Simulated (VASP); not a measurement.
# Face-centred cubic elements: relaxation of the cell

PBE, VASP 6.6.1. Relaxation passes: 2. Cutoff, mesh and other numerical settings are chosen for each system.

| System | k mesh |
|---|---|
| Al | 14 × 14 × 14 |
| Cu | 16 × 16 × 16 |
| Zn | 14 × 14 × 14 |
| Sr | 9 × 9 × 9 |
| Ag | 14 × 14 × 14 |
| Hf | 13 × 13 × 13 |

Order these by volume, the largest first.

## Answer

| System | Volume (Å³) |
|---|---|
| Sr | 54.555 |
| Hf | 22.360 |
| Ag | 17.360 |
| Al | 16.409 |
| Zn | 14.703 |
| Cu | 11.573 |

## Input for Zn

INCAR.step1:
```
ALGO = Normal ; EDIFF = 1E-7
EDIFFG = -0.005 ; ENCUT = 600
GGA = PE ; GGA_COMPAT = False
IBRION = 2 ; ISIF = 3
ISMEAR = 1 ; LASPH = True
LCHARG = False ; LREAL = False
LWAVE = False ; NELM = 120
NELMIN = 4 ; NSW = 60
PREC = Accurate ; SIGMA = 0.1
```

INCAR.step3, as INCAR.step1 but for:
```
- EDIFFG = -0.005
- IBRION = 2
- ISIF = 3
- NELMIN = 4
- NSW = 60
+ ISIF = 2
```

KPOINTS:
```
k-points
0
Gamma
  14 14 14
```

POSCAR.step1:
```
Zn
1.0
    0.0000000000      1.9647760000      1.9647760000
    1.9647760000      0.0000000000      1.9647760000
    1.9647760000      1.9647760000      0.0000000000
Zn
1
Direct
    0.0000000000      0.0000000000      0.0000000000
```

Commands (each step's output is kept before the next begins):
```
cat potpaw_PBE.64/Zn_sv_GW/POTCAR > POTCAR
cp INCAR.step1 INCAR
cp POSCAR.step1 POSCAR
mpirun -np 1 vasp_std > vasp.out
cp CONTCAR POSCAR
mpirun -np 1 vasp_std > vasp.out
cp CONTCAR POSCAR
cp INCAR.step3 INCAR
mpirun -np 1 vasp_std > vasp.out
```

Timing: 6 timed runs behind this (PBE cell relaxation) needed 16 s to 2.9 min of wall time each (median 68 s), on one MPI rank of various AMD EPYC and Intel Xeon processors. The hosts were shared with other jobs.
